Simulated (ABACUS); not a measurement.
# InP (P6_3mc) in ABACUS: band structure with PBEsol

Aim: the band structure of InP with PBEsol.

Program: ABACUS 3.10.1. These are calculated values, not measurements. Logs are shortened: lines on timing, memory, paths and dates and some standing lists are left out, and cuts for length are marked.

### 1 The crystal as given

The structure is hexagonal, space group P6_3mc (No. 186). Conventional cell: a = 4.168 Å, b = 4.168 Å, c = 6.840 Å, α = 90.00°, β = 90.00°, γ = 120.00°. Around In (site symmetry 3m) lie 4 P at 2.55 to 2.56 Å. Around P (site symmetry 3m) lie 4 In at 2.55 to 2.56 Å.

Measurements of this composition are mostly on another form, of space group No. 216.

### 2 Band structure, PBEsol

Input file INPUT:

```
INPUT_PARAMETERS
suffix              InP
calculation         nscf
basis_type          pw
pseudo_dir          ./
symmetry            -1
dft_functional      pbesol
ecutwfc             82.0
pseudo_rcut         7
nspin               1
nbands              38
ks_solver           dav
smearing_method     fd
smearing_sigma      0.00367493
scf_thr             1e-08
scf_nmax            100
mixing_type         broyden
mixing_beta         0.7
init_chg            file
pw_diag_thr         1e-07
out_band            1
kpar                4
```

Input file STRU:

```
ATOMIC_SPECIES
In 114.8180 In.upf
P 30.9738 P.upf

LATTICE_CONSTANT
1.8897261246

LATTICE_VECTORS
4.1681106533 0.0000000000 0.0000000000
-2.0840553266 3.6096897115 0.0000000000
0.0000000000 0.0000000000 6.8399900700

ATOMIC_POSITIONS
Direct

In
0.0
2
0.3333333333 0.6666666667 0.0001962500 1 1 1
0.6666666667 0.3333333333 0.5001962500 1 1 1

P
0.0
2
0.3333333333 0.6666666667 0.3748047500 1 1 1
0.6666666667 0.3333333333 0.8748047500 1 1 1
```

Input file KPT:

```
K_POINTS
12
Line
0.00000000 0.00000000 0.00000000 10 // G
0.50000000 0.00000000 0.00000000 10 // M
0.33333333 0.33333333 0.00000000 10 // K
0.00000000 0.00000000 0.00000000 10 // G
0.00000000 0.00000000 0.50000000 10 // A
0.50000000 0.00000000 0.50000000 10 // L
0.33333333 0.33333333 0.50000000 10 // H
0.00000000 0.00000000 0.50000000 1 // A
0.50000000 0.00000000 0.50000000 10 // L
0.50000000 0.00000000 0.00000000 1 // M
0.33333333 0.33333333 0.00000000 10 // K
0.33333333 0.33333333 0.50000000 1 // H
```

Potentials or basis: PseudoDojo NC SR 0.4 PBEsol stringent, plane waves.

Run with:

```
> OMP_NUM_THREADS=1 mpirun -np 4 abacus > log
```

running log:

```text
ABACUS v3.10.1

               Atomic-orbital Based Ab-initio Computation at UStc

 ------------------------------------------------------------------------------------

 READING GENERAL INFORMATION
                           global_out_dir = OUT.InP/
                           global_in_card = INPUT
                               pseudo_dir = ./
                              orbital_dir =
                                    DSIZE = 4
                                    GSIZE = 1

 READING UNITCELL INFORMATION
                                    ntype = 2
                  lattice constant (Bohr) = 1.88973
              lattice constant (Angstrom) = 1

 READING ATOM TYPE 1
                               atom label = In
                      L=0, number of zeta = 1
                      L=1, number of zeta = 1
                      L=2, number of zeta = 1
             number of atom for this type = 2

 READING ATOM TYPE 2
                               atom label = P
                      L=0, number of zeta = 1
                      L=1, number of zeta = 1
                      L=2, number of zeta = 1
             number of atom for this type = 2

                        TOTAL ATOM NUMBER = 4
DIRECT COORDINATES
    atom                   x                   y                   z     mag                  vx                  vy                  vz
taud_In1            0.3333333333        0.6666666667        0.0001962500  0.0000        0.0000000000        0.0000000000        0.0000000000
taud_In2            0.6666666667        0.3333333333        0.5001962500  0.0000        0.0000000000        0.0000000000        0.0000000000
taud_P1            0.3333333333        0.6666666667        0.3748047500  0.0000        0.0000000000        0.0000000000        0.0000000000
taud_P2            0.6666666667        0.3333333333        0.8748047500  0.0000        0.0000000000        0.0000000000        0.0000000000

                          Volume (Bohr^3) = 694.482
                             Volume (A^3) = 102.912

 Lattice vectors: (Cartesian coordinate: in unit of a_0)
             +4.16811                  +0                  +0
             -2.08406            +3.60969                  +0
                   +0                  +0            +6.83999
 Reciprocal vectors: (Cartesian coordinate: in unit of 2 pi/a_0)
            +0.239917           +0.138516                  -0
                   -0           +0.277032                  -0
                   +0                  -0           +0.146199
 The esolver type has been set to : ksdft_pw

                PAO radial cut off (Bohr) = 7

 Read in pseudopotential file is In.upf
                     pseudopotential type = NC
          exchange-correlation functional = PBESOL
                 nonlocal core correction = 1
                        valence electrons = 21
                                     lmax = 2
                           number of zeta = 5
                     number of projectors = 6
                           L of projector = 0
[... 5 lines left out ...]
                PAO radial cut off (Bohr) = 7

 Read in pseudopotential file is P.upf
                     pseudopotential type = NC
          exchange-correlation functional = PBESOL
                 nonlocal core correction = 1
                        valence electrons = 5
                                     lmax = 2
                           number of zeta = 2
                     number of projectors = 6
                           L of projector = 0
                           L of projector = 0
                           L of projector = 1
                           L of projector = 1
                           L of projector = 2
                           L of projector = 2
     initial pseudo atomic orbital number = 34

 SETUP THE ELECTRONS NUMBER
            electron number of element In = 21
      total electron number of element In = 42
             electron number of element P = 5
       total electron number of element P = 10
            AUTOSET number of electrons:  = 52
                           occupied bands = 26
                                   NBANDS = 38
                                   NLOCAL = 36

%%%%%%%%%%%%%%%%%%%%%%%%%%%%%%%%%%%%%%%%%%%%%%%%%%%%%%%%%%%%%%%%%%%%%%%%%%%%%%%%%%%%%%%%%%%%%%%%%%%%%%%%%%
 Warning: the number of valence electrons in pseudopotential > 3 for In: [Kr] 4d10 5s2 5p1
 Pseudopotentials with additional electrons can yield (more) accurate outcomes, but may be less efficient.
 If you're confident that your chosen pseudopotential is appropriate, you can safely ignore this warning.
%%%%%%%%%%%%%%%%%%%%%%%%%%%%%%%%%%%%%%%%%%%%%%%%%%%%%%%%%%%%%%%%%%%%%%%%%%%%%%%%%%%%%%%%%%%%%%%%%%%%%%%%%%

 SETUP THE PLANE WAVE BASIS
 energy cutoff for charge/potential (unit:Ry) = 328
            fft grid for charge/potential = [ 45, 45, 75 ]
                        fft grid division = [ 1, 1, 1 ]
        big fft grid for charge/potential = [ 45, 45, 75 ]
                                     nbxx = 151875
                                     nrxx = 151875

 SETUP PLANE WAVES FOR CHARGE/POTENTIAL
                    number of plane waves = 69663
                         number of sticks = 1393

 PARALLEL PW FOR CHARGE/POTENTIAL
     PROC   COLUMNS(POT)             PW
        1           1393          69663
 --------------- sum -------------------
        1           1393          69663
                            number of |g| = 3113
                                  max |g| = 29.6671
                                  min |g| = 0

----------- Double Check Mixing Parameters Begin ------------
mixing_type: broyden
mixing_beta: 0.7
mixing_gg0: 1
mixing_gg0_min: 0.1
mixing_ndim: 8
----------- Double Check Mixing Parameters End ------------

 SETUP K-POINTS
                                    nspin = 1
                                   nkstot = 93
K-POINTS DIRECT COORDINATES
 KPOINTS    DIRECT_X    DIRECT_Y    DIRECT_Z  WEIGHT
       1  0.00000000  0.00000000  0.00000000  1.0000
       2  0.05000000  0.00000000  0.00000000  1.0000
       3  0.10000000  0.00000000  0.00000000  1.0000
       4  0.15000000  0.00000000  0.00000000  1.0000
       5  0.20000000  0.00000000  0.00000000  1.0000
       6  0.25000000  0.00000000  0.00000000  1.0000
[... 22 lines left out ...]
      29  0.06666667  0.06666667  0.00000000  1.0000
      30  0.03333333  0.03333333  0.00000000  1.0000
[... 63 further k points ...]

           k-point number in this process = 24
       minimum distributed K point number = 23

[... K-POINTS CARTESIAN COORDINATES: 24 rows ...]

[... K-POINTS DIRECT COORDINATES: 24 rows ...]

 SETUP PLANE WAVES FOR WAVE FUNCTIONS
     energy cutoff for wavefunc (unit:Ry) = 82
              fft grid for wave functions = [ 45, 45, 75 ]
                    number of plane waves = 10287
                         number of sticks = 385

 PARALLEL PW FOR WAVE FUNCTIONS
     PROC   COLUMNS(POT)             PW
        1            385          10287
 --------------- sum -------------------
        1            385          10287

 SETUP NONLOCAL PSEUDOPOTENTIALS IN PLANE WAVE BASIS
 In non-local projectors:
 projector 1 L=0
 projector 2 L=0
 projector 3 L=1
 projector 4 L=1
 projector 5 L=2
 projector 6 L=2
 P non-local projectors:
 projector 1 L=0
 projector 2 L=0
 projector 3 L=1
 projector 4 L=1
 projector 5 L=2
 projector 6 L=2
      TOTAL NUMBER OF NONLOCAL PROJECTORS = 72

 Init Non-Local PseudoPotential table :
 Init Non-Local-Pseudopotential done.

                                     npwx = 8730

 Make real space PAO into reciprocal space.
       max mesh points in Pseudopotential = 701
     dq(describe PAO in reciprocal space) = 0.01
                                    max q = 1091

 number of pseudo atomic orbitals for In is 5
WARNING: norm of atomic wavefunction # 4 of atomic type In is 0.999327, renormalized
WARNING: norm of atomic wavefunction # 5 of atomic type In is 0.979851, renormalized

 number of pseudo atomic orbitals for P is 2
WARNING: norm of atomic wavefunction # 1 of atomic type P is 0.999978, renormalized
WARNING: norm of atomic wavefunction # 2 of atomic type P is 0.998983, renormalized

 -------------------------------------------
 NONSELF-CONSISTENT
 -------------------------------------------
                                 init_chg = file
 try to read charge from file
 Read in the charge density: OUT.InP//InP-CHARGE-DENSITY.restart

 PW ALGORITHM --------------- ION=   1  ELEC=   1--------------------------------

 k(1/93) Iter steps (avg)=13 threshold=1e-07

 k(2/93) Iter steps (avg)=13 threshold=1e-07

 k(3/93) Iter steps (avg)=13 threshold=1e-07
 k(4/93) Iter steps (avg)=13 threshold=1e-07
 k(5/93) Iter steps (avg)=12 threshold=1e-07
 k(6/93) Iter steps (avg)=13 threshold=1e-07

 k(7/93) Iter steps (avg)=12 threshold=1e-07
 k(8/93) Iter steps (avg)=12 threshold=1e-07

 k(9/93) Iter steps (avg)=12 threshold=1e-07
 k(10/93) Iter steps (avg)=13 threshold=1e-07
 k(11/93) Iter steps (avg)=15 threshold=1e-07
 k(12/93) Iter steps (avg)=16 threshold=1e-07
 k(13/93) Iter steps (avg)=15 threshold=1e-07
 k(14/93) Iter steps (avg)=12 threshold=1e-07
 k(15/93) Iter steps (avg)=12 threshold=1e-07
 k(16/93) Iter steps (avg)=12 threshold=1e-07
 k(17/93) Iter steps (avg)=12 threshold=1e-07
 k(18/93) Iter steps (avg)=12 threshold=1e-07
 k(19/93) Iter steps (avg)=11 threshold=1e-07
 k(20/93) Iter steps (avg)=11 threshold=1e-07
 k(21/93) Iter steps (avg)=11 threshold=1e-07
 k(22/93) Iter steps (avg)=12 threshold=1e-07
 k(23/93) Iter steps (avg)=12 threshold=1e-07
 k(24/93) Iter steps (avg)=14 threshold=1e-07
[... levels at 24 k points of this process ...]

 Density error is 0.00000000000
                          Error Threshold = 1.00000000000e-07
----------------------------------------------------------
     Energy           Rydberg                 eV
----------------------------------------------------------
 E_KohnSham     -824.8078718425      -11222.0868123116
 E_KS(sigma->0) -824.8078626578      -11222.0866873475
 E_Harris       -824.8078718425      -11222.0868123116
 E_band         -94.2172917993       -1281.8920185986
 E_one_elec     -592.1610698755      -8056.7646840835
 E_Hartree      299.8936877583       4080.2629477453
 E_xc           -119.6659474267      -1628.1387415710
 E_Ewald        -412.8745239292      -5617.4460844742
 E_entropy(-TS) -0.0000183694        -0.0002499283
 E_descf        0.0000000000         0.0000000000
 E_exx          0.0000000000         0.0000000000
 E_Fermi        0.6075475594         8.2661086145
----------------------------------------------------------

 charge density convergence is achieved
 final etot is -11222.086812 eV
 EFERMI = 8.2661086145 eV

 STATE ENERGY(eV) AND OCCUPATIONS    NSPIN == 1
 1/24 kpoint (Cartesian) = 0.0000 0.0000 0.0000 (8677 pws)
       1       -106.942      0.0215054
       2       -106.942      0.0215054
       3       -65.4595      0.0215054
       4       -65.4593      0.0215054
       5       -65.4588      0.0215054
       6       -65.4588      0.0215054
[... 30 lines left out ...]
      37        15.8190    5.35750e-68
      38        17.0265    1.74136e-78

 2/24 kpoint (Cartesian) = 0.011996 0.0069258 0.0000 (8707 pws)
       1       -106.942      0.0215054
       2       -106.942      0.0215054
       3       -65.4595      0.0215054
       4       -65.4593      0.0215054
       5       -65.4588      0.0215054
       6       -65.4588      0.0215054
[... 30 lines left out ...]
      37        16.0602    4.30358e-70
      38        17.2097    4.46519e-80

 3/24 kpoint (Cartesian) = 0.023992 0.013852 0.0000 (8719 pws)
       1       -106.942      0.0215054
       2       -106.942      0.0215054
       3       -65.4595      0.0215054
       4       -65.4593      0.0215054
       5       -65.4588      0.0215054
       6       -65.4588      0.0215054
[... 30 lines left out ...]
      37        16.5719    1.54656e-74
      38        17.4554    3.27654e-82

 4/24 kpoint (Cartesian) = 0.035988 0.020777 0.0000 (8715 pws)
       1       -106.942      0.0215054
       2       -106.942      0.0215054
       3       -65.4595      0.0215054
       4       -65.4593      0.0215054
       5       -65.4589      0.0215054
       6       -65.4588      0.0215054
[... 30 lines left out ...]
      37        17.1808    7.94708e-80
      38        17.6659    4.86433e-84

 5/24 kpoint (Cartesian) = 0.047983 0.027703 0.0000 (8716 pws)
       1       -106.942      0.0215054
       2       -106.942      0.0215054
       3       -65.4595      0.0215054
       4       -65.4593      0.0215054
       5       -65.4589      0.0215054
       6       -65.4589      0.0215054
[... 30 lines left out ...]
      37        17.2946    8.16414e-81
      38        18.1978    1.16639e-88

 6/24 kpoint (Cartesian) = 0.059979 0.034629 0.0000 (8710 pws)
       1       -106.942      0.0215054
       2       -106.942      0.0215054
       3       -65.4595      0.0215054
       4       -65.4593      0.0215054
       5       -65.4589      0.0215054
       6       -65.4589      0.0215054
[... 30 lines left out ...]
      37        17.0560    9.65285e-79
      38        18.5587        0.00000

[... levels at 18 further k points ...]

 --------------------------------------------
 !FINAL_ETOT_IS -11222.08681231165 eV
 --------------------------------------------

 Output bands in file: OUT.InP/BANDS_1.dat
```

Run time: 27 s. Hardware: 4 MPI ranks of Intel Xeon 6975P-C (Granite Rapids), shared host; peak memory 1.1 GiB.

What came out:

* Band gap along the path: 0.55 eV, direct

Levels at the corners of the path, in eV from the Fermi level:
```tsv
point	band 24	band 25	band 26	band 27	band 28	band 29
Γ	-0.40	-0.30	-0.30	0.26	0.80	3.58
M	-2.60	-2.25	-1.29	1.45	2.13	3.28
K	-2.83	-2.83	-2.60	2.20	3.89	3.89
Γ	-0.40	-0.30	-0.30	0.26	0.80	3.58
A	-0.86	-0.86	-0.86	1.37	1.37	4.17
L	-2.10	-2.04	-2.04	1.36	1.36	2.91
H	-3.52	-1.74	-1.74	2.13	2.13	4.26
A	-0.86	-0.86	-0.86	1.37	1.37	4.17
L	-2.10	-2.04	-2.04	1.36	1.36	2.91
M	-2.60	-2.25	-1.29	1.45	2.13	3.28
K	-2.83	-2.83	-2.60	2.20	3.89	3.89
H	-3.52	-1.74	-1.74	2.13	2.13	4.26
```

Caveat: the density is read from an earlier self-consistent run, whose mesh may be coarse; spin-orbit coupling is left out, which moves the levels of the heavy elements.

### 3 The reference run

An earlier run on the cell as given: functional PBEsol; potentials or basis PseudoDojo NC SR 0.4.1 PBEsol standard; cutoff 966 eV; density cutoff 3864 eV; basis plane waves; k mesh 7 × 7 × 4; occupations fermi-dirac, width 0.05 eV; no spin polarisation.

- Pressure: -0.8 GPa
- Band gap on the k mesh: 0.55 eV, direct
